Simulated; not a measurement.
YNiC2:

```
Y Ni C
1.0
     3.61052    0.00000    0.00000
     0.00000    2.24280    2.99123
     0.00000   -2.24280    2.99123
Y Ni C
1 1 2
Direct
  0.00000 0.00314 0.00314
  0.50000 0.61343 0.61343
  0.50000 0.15059 0.45584
  0.50000 0.45584 0.15059
```

The cell is a database's computed one.

Base run:

* Program: an electronic-structure code
* Functional: PBEsol
* Potentials or basis: built-in PAW
* Cutoff: 420 eV (not typed: the program's choice for these potentials)
* k mesh: 6 × 6 × 6
* Occupations: fermi-dirac, width 0.05 eV
* Spin: collinear spin, ferromagnetic start
* Starting moments: [0.0, 1.0, 0.0, 0.0] μB
* Fixed moment: 1 μB

Its results: pressure -2.5 GPa; site moments Y +0.15; Ni +0.34; C +0.03 μB; largest force 0.279 eV/Å.

The run is repeated on the same cell with these changes: fixed moment from 1 μB to 0.5 μB; moments at the start from [0.0, 1.0, 0.0, 0.0] to [0.0, 0.5, 0.0, 0.0]. What comes out?

Pressure -3.3 GPa; site moments Y +0.08; Ni +0.17; C +0.02 μB; largest force 0.192 eV/Å.

Caveats: the total moment is fixed, so each spin has its own Fermi level; the PAW data sets come from PBE, with cores solved anew for the run's functional, which leaves a small shift of forces and pressure; the thresholds are loose for stress.

Timing: of two timed runs behind this (PBEsol single point; inputs of 4 atoms), the shorter took 6.2 s of wall time and the longer 7.3 s, on 2 threads of Intel Xeon Platinum 8375C (Ice Lake). Launch command: `dft run input.yaml --threads 2 --pin off --max-ram 5632MiB --backend cpu --events-out ev --progress --plain --runs-dir out`. The hosts were shared, so the times are rough. The program was a development build.
